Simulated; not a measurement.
# ScTe (P6_3/mmc): convergence with k mesh

Aim: find how far k mesh must go before the results for ScTe settle, at LDA. This setting moves, with any that are tied to it; all else stays.

All numbers are computed with an electronic-structure code; they aren't measurements. Logs are shortened: lines on timing, memory, paths and dates and some standing lists are left out, and cuts for length are marked.

### 1 The structure

Symmetry: P6_3/mmc, No. 194, hexagonal system. Conventional cell: a = 4.122 Å, b = 4.122 Å, c = 6.735 Å, α = 90.00°, β = 90.00°, γ = 120.00°. Around Te (site symmetry -6m2) lie 6 Sc at 2.92 Å. Sc (site symmetry -3m) is surrounded by 6 Te at 2.92 Å.

### 2 With k mesh 2 × 2 × 2

input.yaml reads:

```yaml
crystal:
  lattice:
    - [4.122, 0.0, 0.0]
    - [-2.061, 3.5697567144, 0.0]
    - [0.0, 0.0, 6.735]
  atoms:
    - { symbol: Te, position: [0.6666666667, 0.3333333333, 0.75] }
    - { symbol: Te, position: [0.3333333333, 0.6666666667, 0.25] }
    - { symbol: Sc, position: [0.0, 0.0, 0.5] }
    - { symbol: Sc, position: [0.0, 0.0, 0.0] }
hamiltonian:
  xc: lda
  pseudopotentials: { kind: paw, level: accurate }
kpoints:
  mp_grid: { grid: [2, 2, 2] }
scf:
  occupations: { method: fermi_dirac, width: 0.05 }
output:
  forces: true
  stress: true
  eigenvalues: true
```

Potentials or basis: built-in PAW earlier set.

Run with:

```bash
$ dft run input.yaml --threads 2 --pin off --max-ram 5632MiB --backend cpu --events-out ev --progress --plain --runs-dir out
```

Wall time 4.3 s (2 threads of Intel Xeon at 2.50GHz (Skylake/Cascade Lake), shared host); peak memory 0.54 GiB.

What came out:

```yaml
Free_energy: -17837.0036 eV
Pressure: -0.9 GPa
Band_gap_on_the_k_mesh: none (metal or under the smearing width)
```

### 3 With k mesh 3 × 3 × 2

Edit input.yaml of step 2 so:

```diff
@@ -14,3 +14,3 @@
 kpoints:
-  mp_grid: { grid: [2, 2, 2] }
+  mp_grid: { grid: [3, 3, 2] }
 scf:
```

Potentials or basis: built-in PAW earlier set.

Run with:

```bash
$ dft run input.yaml --threads 2 --pin off --max-ram 5632MiB --backend cpu --events-out ev --progress --plain --runs-dir out
```

Wall time 6.2 s (2 threads of Intel Xeon at 2.50GHz (Skylake/Cascade Lake), shared host); peak memory 0.55 GiB.

Results:

```
Free energy            : -17837.5640 eV
Pressure               : -2.4 GPa
Band gap on the k mesh : none (metal or under the smearing width)
```

### 4 With k mesh 4 × 4 × 2

Edit input.yaml of step 3 so:

```diff
@@ -14,3 +14,3 @@
 kpoints:
-  mp_grid: { grid: [3, 3, 2] }
+  mp_grid: { grid: [4, 4, 2] }
 scf:
```

Run with:

```bash
$ dft run input.yaml --threads 2 --pin off --max-ram 5632MiB --backend cpu --events-out ev --progress --plain --runs-dir out
```

Wall time 7.1 s (2 threads of Intel Xeon at 2.50GHz (Skylake/Cascade Lake), shared host); peak memory 0.56 GiB.

Results:

```
Free energy            : -17837.4743 eV
Pressure               : -2.2 GPa
Band gap on the k mesh : none (metal or under the smearing width)
```

### 5 With k mesh 4 × 4 × 3

Edit input.yaml of step 4 so:

```diff
@@ -14,3 +14,3 @@
 kpoints:
-  mp_grid: { grid: [4, 4, 2] }
+  mp_grid: { grid: [4, 4, 3] }
 scf:
```

Run with:

```bash
$ dft run input.yaml --threads 2 --pin off --max-ram 5632MiB --backend cpu --events-out ev --progress --plain --runs-dir out
```

Run time: 7.2 s. Hardware: 2 threads of Intel Xeon at 2.50GHz (Skylake/Cascade Lake), shared host; peak memory 0.56 GiB.

What came out:

- Free energy: -17837.4749 eV
- Pressure: -2.1 GPa
- Band gap on the k mesh: none (metal or under the smearing width)

### 6 With k mesh 6 × 6 × 3

Edit input.yaml of step 5 so:

```diff
@@ -14,3 +14,3 @@
 kpoints:
-  mp_grid: { grid: [4, 4, 3] }
+  mp_grid: { grid: [6, 6, 3] }
 scf:
```

Potentials or basis: built-in PAW earlier set.

Run with:

```bash
$ dft run input.yaml --threads 2 --pin off --max-ram 5632MiB --backend cpu --events-out ev --progress --plain --runs-dir out
```

Run time: 10 s. Hardware: 2 threads of Intel Xeon at 2.50GHz (Skylake/Cascade Lake), shared host; peak memory 0.59 GiB.

It converged, with:

* Free energy: -17837.4998 eV
* Pressure: -2.3 GPa
* Band gap on the k mesh: none (metal or under the smearing width)

### 7 With k mesh 7 × 7 × 4

Edit input.yaml of step 6 so:

```diff
@@ -14,3 +14,3 @@
 kpoints:
-  mp_grid: { grid: [6, 6, 3] }
+  mp_grid: { grid: [7, 7, 4] }
 scf:
```

Run with:

```bash
$ dft run input.yaml --threads 2 --pin off --max-ram 5632MiB --backend cpu --events-out ev --progress --plain --runs-dir out
```

Wall time 16 s (2 threads of Intel Xeon at 2.50GHz (Skylake/Cascade Lake), shared host); peak memory 0.64 GiB.

The run converged. Its results:

```
Free energy            : -17837.5163 eV
Pressure               : -2.4 GPa
Band gap on the k mesh : none (metal or under the smearing width)
```

### 8 With k mesh 9 × 9 × 5

Edit input.yaml of step 7 so:

```diff
@@ -14,3 +14,3 @@
 kpoints:
-  mp_grid: { grid: [7, 7, 4] }
+  mp_grid: { grid: [9, 9, 5] }
 scf:
```

Run with:

```bash
$ dft run input.yaml --threads 2 --pin off --max-ram 5632MiB --backend cpu --events-out ev --progress --plain --runs-dir out
```

Run time: 22 s. Hardware: 2 threads of Intel Xeon at 2.50GHz (Skylake/Cascade Lake), shared host; peak memory 0.71 GiB.

Results (log left out):

```
Free energy            : -17837.4922 eV
Pressure               : -2.3 GPa
Band gap on the k mesh : none (metal or under the smearing width)
```

### 9 With k mesh 10 × 10 × 6

Edit input.yaml of step 8 so:

```diff
@@ -14,3 +14,3 @@
 kpoints:
-  mp_grid: { grid: [9, 9, 5] }
+  mp_grid: { grid: [10, 10, 6] }
 scf:
```

Potentials or basis: built-in PAW earlier set.

Run with:

```bash
$ dft run input.yaml --threads 2 --pin off --max-ram 5632MiB --backend cpu --events-out ev --progress --plain --runs-dir out
```

Run time: 42 s. Hardware: 2 threads of Intel Xeon at 2.50GHz (Skylake/Cascade Lake), shared host; peak memory 0.83 GiB.

The run converged. Its results:

```
Free energy            : -17837.4995 eV
Pressure               : -2.3 GPa
Band gap on the k mesh : none (metal or under the smearing width)
```

### 10 With k mesh 12 × 12 × 7

Edit input.yaml of step 9 so:

```diff
@@ -14,3 +14,3 @@
 kpoints:
-  mp_grid: { grid: [10, 10, 6] }
+  mp_grid: { grid: [12, 12, 7] }
 scf:
```

Potentials or basis: built-in PAW earlier set.

Run with:

```bash
$ dft run input.yaml --threads 2 --pin off --max-ram 5632MiB --backend cpu --events-out ev --progress --plain --runs-dir out
```

The program printed:

```text
Warning: RAYON_NUM_THREADS=2 ignored (pool sized by the plan → 2); use --threads N
Engine: dft, x86_64-unknown-linux-gnu
Pseudopotentials: kind: paw, level: accurate
Pseudopotential: Te, paw, valence charge 16, recommended cutoff 430 eV (normal), Te.paw#accurate
Pseudopotential: Sc, paw, valence charge 11, recommended cutoff 920 eV (high), Sc.paw
Functional definition: SPW92
  exchange = slater_x
  correlation = pw_c
Crystal: 4 atoms, lattice volume = 99.102 Å³
Basis set: ecut = 920 eV, 6315 PW (Γ)
Bands: 33, of which v1, the nominal top of the filled ones, is band 27 counted from 1 (26 counted from 0)
Symmetry: 24 space group operations
Space group: P63/mmc (ITA 194), of the structure as read, at distance tolerance 4.6e-5 Å
k-points: 76 of 1008
Non-local potential: Te, projectors of the file, l = 0: 3, l = 1: 3, l = 2: 3, l = 3: 2, l = 4: 1
Non-local potential: Sc, projectors of the file, l = 0: 2, l = 1: 2, l = 2: 2, l = 3: 1
PAW form: soft (Blöchl's): semilocal exchange-correlation on the pseudo side does not see the compensation charge
PAW frozen core: Te, regenerated for the run's functional, and the local potential with it (the file was generated under x = pbe(κ = 0.804, μ = 0.2195149727645171), c = pbe(β = 0.06672455060314922))
PAW frozen core: Sc, regenerated for the run's functional, and the local potential with it (the file was generated under x = pbe(κ = 0.804, μ = 0.2195149727645171), c = pbe(β = 0.06672455060314922))
PAW one-centre angular grid: Te, 590 points (default); XC on 64 Gauss nodes
PAW one-centre angular grid: Sc, 590 points (default); XC on 64 Gauss nodes
Initial density: superposition of atomic densities (chi_scale 0.1, normalization cell, long waves kept (reshape's long-wave potential 0.00 eV rms))
Initial wavefunctions: pseudopotential atomic-orbital guess
Functional: x = slater, c = lda
SCF iter   1: F=—  HF=-17838.946237 eV  |F-HF|=—  |Δ(HF+E_count)|=         —  Δρ=5.31e-2  dr2=5.40e0  ethr=3.10e-3  ⟨swp⟩=5.1  Hψ=8271  notcnv=0
preconditioner: auto → Kerker (q_TF=auto, 2.466 Å⁻¹)  [metal: Δε(μ)=0.018 eV  Ē_g=5.679 eV  σ=0.050 eV  W_gap=0.09  n_scr=22 (ndim 8)  ℏωp=15.8 eV  f_vac=0.000  D(μ)=3.33/eV (n_scr^D=22)]
SCF iter   2: F=—  HF=-17837.823616 eV  |F-HF|=—  |Δ(HF+E_count)|=    1.12e0  Δρ=2.23e-2  dr2=1.02e0  ethr=3.10e-3  ⟨swp⟩=3.3  Hψ=4583  notcnv=0
SCF iter   3: F=—  HF=-17837.526597 eV  |F-HF|=—  |Δ(HF+E_count)|=   2.97e-1  Δρ=6.91e-3  dr2=9.10e-2  ethr=1.89e-3  ⟨swp⟩=2.2  Hψ=3508  notcnv=0
SCF iter   4: F=—  HF=-17837.500223 eV  |F-HF|=—  |Δ(HF+E_count)|=   2.64e-2  Δρ=1.82e-3  dr2=5.56e-3  ethr=1.69e-4  ⟨swp⟩=2.8  Hψ=4879  notcnv=0
SCF iter   5: F=—  HF=-17837.499094 eV  |F-HF|=—  |Δ(HF+E_count)|=   1.13e-3  Δρ=4.46e-4  dr2=3.92e-4  ethr=1.03e-5  ⟨swp⟩=2.0  Hψ=3175  notcnv=0
SCF iter   6: F=—  HF=-17837.499052 eV  |F-HF|=—  |Δ(HF+E_count)|=   4.22e-5  Δρ=1.24e-4  dr2=2.36e-5  ethr=7.26e-7  ⟨swp⟩=2.0  Hψ=4415  notcnv=0
SCF iter   7: F=—  HF=-17837.499172 eV  |F-HF|=—  |Δ(HF+E_count)|=   1.20e-4  Δρ=4.74e-5  dr2=3.26e-6  ethr=4.37e-8  ⟨swp⟩=2.0  Hψ=4472  notcnv=0
SCF iter   8: F=—  HF=-17837.499172 eV  |F-HF|=—  |Δ(HF+E_count)|=   2.34e-7  Δρ=1.08e-5  dr2=2.04e-7  ethr=6.04e-9  ⟨swp⟩=2.0  Hψ=3058  notcnv=0
SCF iter   9: F=-17837.499172 eV  HF=-17837.499172 eV  |F-HF|=6.72e-9  |Δ(HF+E_count)|=   1.50e-8  Δρ=2.96e-6  dr2=1.44e-8  ethr=1.85e-10  ⟨swp⟩=4.4  Hψ=8005  notcnv=0
SCF 1 converged in 9 iterations: F = -17837.499172 eV  dr2 = 1.44e-8
SCF converged after 9 iterations
Free energy (F): -17837.499172 eV
Harris-Foulkes:  -17837.499172 eV  (|F-HF|=6.72e-9)
Internal energy: -17837.473786 eV  (E = F + TS)
E sigma→0 (E₀):  -17837.486479 eV
Entropy (-TS):   -0.025386 eV (-6.346 meV/atom)
Fermi energy:    11.648205 eV
--- Per-component energies (eV) ---
  E_band       = -763.938655
  E_kinetic    = 1252.865663
  E_local      = -6395.152698  (includes V_loc(G=0)·N_el)
  E_nonlocal   = 1750.855625
  E_hartree    = 2222.848256
  E_xc         = -1017.443034
  E_vxc        = -643.112097  (∫ρ·V_xc dr)
  E_paw        = -10454.610622  (= ΣΔE_a, less E_core_relax)
  E_vpaw       = -1175.090515  (= ΣTr[D̂ρ^β], less what the cores' own moments, if any, meet on the grid)
  E_core_relax = -0.000332  (the energy of the cores' relaxation)
  E_aug_tail   = 0.000007  (compensation charges beyond the density's cutoff)
  E_ewald      = -5198.802728
  E_core_change = 1.966078  (= ΣΔE_core)
  E_smearing   = -0.025386  (= −TS)
  E_closure    = -0.000000  (closes the sum)
  Σ components = -17837.499172   (vs F -17837.499172, Δ=0.00e0)
--- Forces (eV/Å), atoms counted from 1 ---
  atom   1  Te     0.00000000     0.00000000     0.00000000
  atom   2  Te    -0.00000000    -0.00000000     0.00000000
  atom   3  Sc     0.00000000     0.00000000     0.00000000
  atom   4  Sc     0.00000000    -0.00000000     0.00000000
  max |Σ_I F_I| component: 9.25e-18 eV/Å
--- Stress (GPa, compression-positive) ---
       -2.764733      -0.000000       0.000000
       -0.000000      -2.764733       0.000000
        0.000000       0.000000      -1.495101
  P = ⅓ Tr σ = -2.3415 GPa (-23.415 kbar)
--- Band table (eV; the first three rows and the last of 76) ---
  k-point 0: bands = ["-38.0985", "-38.0831", "-25.8736", "-25.8736", "-25.8722", "-25.8722", "-25.8551", "-25.8551", "-25.8550", "-25.8541", "-25.8540", "-25.8540", "-17.0854", "-17.0854", "-17.0650", "-17.0650", "-17.0317", "-16.8438", "-1.7128", "-0.4523", "5.2696", "8.0782", "8.0782", "10.0973", "10.1276", "10.1276", "10.6293", "11.6084", "11.6084", "11.7669", "11.7669", "13.2638", "13.2638"]
  k-point 1: bands = ["-38.0977", "-38.0839", "-25.8735", "-25.8735", "-25.8723", "-25.8723", "-25.8550", "-25.8550", "-25.8550", "-25.8542", "-25.8541", "-25.8541", "-17.0844", "-17.0844", "-17.0660", "-17.0660", "-17.0226", "-16.8533", "-1.6642", "-0.5365", "5.4510", "8.1372", "8.1372", "9.5262", "9.8921", "9.8921", "10.9595", "11.6567", "11.6567", "12.0106", "12.0106", "13.2127", "13.2127"]
  k-point 2: bands = ["-38.0956", "-38.0860", "-25.8733", "-25.8733", "-25.8725", "-25.8725", "-25.8548", "-25.8548", "-25.8548", "-25.8543", "-25.8542", "-25.8542", "-17.0815", "-17.0815", "-17.0689", "-17.0689", "-16.9969", "-16.8797", "-1.5226", "-0.7540", "5.9573", "8.3123", "8.3123", "8.5919", "9.4358", "9.4358", "11.3841", "11.7966", "11.7966", "12.3284", "12.3284", "13.0469", "13.2704"]
  k-point 75: bands = ["-38.0902", "-38.0869", "-25.8742", "-25.8742", "-25.8729", "-25.8727", "-25.8527", "-25.8527", "-25.8525", "-25.8522", "-25.8521", "-25.8521", "-17.1074", "-17.1074", "-17.1007", "-17.1007", "-16.9447", "-16.9052", "-0.3864", "-0.3864", "6.3776", "6.3776", "6.6414", "7.0455", "8.1103", "8.1103", "11.9410", "11.9410", "12.4185", "12.6737", "13.2038", "13.2038", "13.4094"]
```

It took 45 s on 2 threads of Intel Xeon at 2.50GHz (Skylake/Cascade Lake), shared host; peak memory 0.92 GiB.

Results:

| Property | Result |
| --- | --- |
| Free energy | -17837.4992 eV |
| Pressure | -2.3 GPa |
| Band gap on the k mesh | none (metal or under the smearing width) |

### 11 Summary

| k mesh | energy less the tightest run, at zero smearing (meV/atom) | pressure (GPa) | SCF cycles | CPU time (s) | peak memory (GiB) |
| --- | --- | --- | --- | --- | --- |
| 2 × 2 × 2 | 126.80 | -0.94 | 8 | 6.7 | 0.54 |
| 3 × 3 × 2 | -16.62 | -2.35 | 8 | 11 | 0.55 |
| 4 × 4 × 2 | 7.58 | -2.21 | 9 | 12 | 0.56 |
| 4 × 4 × 3 | 8.36 | -2.12 | 9 | 13 | 0.56 |
| 6 × 6 × 3 | -0.93 | -2.29 | 8 | 18 | 0.59 |
| 7 × 7 × 4 | -5.31 | -2.41 | 9 | 29 | 0.64 |
| 9 × 9 × 5 | 2.67 | -2.32 | 9 | 41 | 0.71 |
| 10 × 10 × 6 | -0.21 | -2.34 | 9 | 81 | 0.83 |
| 12 × 12 × 7 | 0.00 | -2.34 | 9 | 87 | 0.92 |

Against the tightest run, the energy stays within 1 meV/atom from 10 × 10 × 6 on; the pressure stays within 0.1 GPa from 6 × 6 × 3 on. Meshes of other sizes hit other points, so gaps and Fermi surfaces needn't settle smoothly. The tightest run that finished is the yardstick and may itself not be fully converged.

Caveats: the PAW data sets come from PBE, with cores solved anew for the run's functional, which leaves a small shift of forces and pressure.
